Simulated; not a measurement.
# CsCaH3: the effect of target pressure

Crystal: CsCaH3.

```xyz
5
Lattice="4.6212 0.0000 0.0000 0.0000 4.6212 0.0000 0.0000 0.0000 4.6212" Properties=species:S:1:pos:R:3 pbc="T T T"
Cs    0.0000    0.0000    0.0000
Ca    2.3106    2.3106    2.3106
H     2.3106    2.3106    0.0000
H     0.0000    2.3106    2.3106
H     2.3106    0.0000    2.3106
```

The cell comes from a database or a generator and needn't be the stable form of this composition.

Alike in all runs:

| Quantity | Value |
| --- | --- |
| Program | unnamed code |
| Task | relaxation of cell and atoms |
| Functional | PBE |
| Potentials or basis | built-in PAW |
| Cutoff | 420 eV (not typed: the program's choice for these potentials) |
| k mesh | 6 × 6 × 6 |
| Occupations | fermi-dirac, width 0.05 eV |
| Spin | no spin polarisation |

Each run relaxes the cell or the atoms first.

```csv
target pressure,relaxed volume (Å³/atom),gap on the mesh (eV)
0 GPa,19.74,3.16
2 GPa,18.36,3.07
5 GPa,?,?
10 GPa,15.17,2.70
20 GPa,13.15,2.29
30 GPa,11.88,1.93
```

Task: What does the run with target pressure 5 GPa give?

Result: Relaxed volume 16.86 Å³/atom; gap on the mesh 2.93 eV.

Worked out: In Murnaghan's law V^(-B') rises as a straight line in P. The other rows fit best with B' = 3.0, V0 = 19.72 Å³/atom and B0 = 25 GPa, which gives 16.88 Å³/atom at 5 GPa, against the run's 16.86. A parabola through the other rows of the gap on the mesh, of slope -0.0462 eV per GPa there, gives 2.93 eV, against the run's 2.93.

Caveats: the plane-wave basis is chosen anew once the cell has moved, so the energies of steps on either side of that aren't comparable; spin-orbit coupling is left out, which moves the levels of the heavy elements; the volume moved by over 15 % (some runs).

A k mesh can miss the band edges.

Cost: 6 timed runs behind this (PBE cell relaxation; inputs of 5 atoms) took 0.92 to 3.5 s of wall time each (median 2.5 s), on 2 threads of AMD EPYC 9R45 (Zen 5). Launch command: `dft run input.yaml --threads 2 --pin off --max-ram 5632MiB --backend cpu --events-out ev --progress --plain --runs-dir out`. The hosts were shared with other jobs. The program was a development build.
